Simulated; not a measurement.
Crystal: TiAl3.

```
Ti Al
1.0
    -1.91111    1.91111    4.28067
     1.91111   -1.91111    4.28067
     1.91111    1.91111   -4.28067
Ti Al
1 3
Direct
  0.00000 0.00000 0.00000
  0.25000 0.75000 0.50000
  0.75000 0.25000 0.50000
  0.50000 0.50000 0.00000
```

The cell comes from a database or a generator and needn't be the stable form of this composition.

Base run:

```yaml
Program: an electronic-structure code
Functional: r2SCAN
Potentials_or_basis: all-electron LAPW, scalar-relativistic
Cutoff: 196 eV (chosen from the basis error)
Basis_error_allowed: 0.002 eV/atom
k_mesh: 10 × 10 × 10
Occupations: fermi-dirac, width 0.05 eV
Spin: no spin polarisation
```

Its results: pressure 0.2 GPa.

Task: The run is repeated on the same cell with these changes: functional from r2SCAN to PBEsol. What comes out?

Result: Pressure -0.5 GPa.

Wall-clock times with 4 atoms in the input: PBEsol band structure, 18 s; r2SCAN band structure, 20 s. They ran on 2 threads of Arm Neoverse V2. This isn't a like-for-like benchmark. The hosts were shared, and the program was a development build.
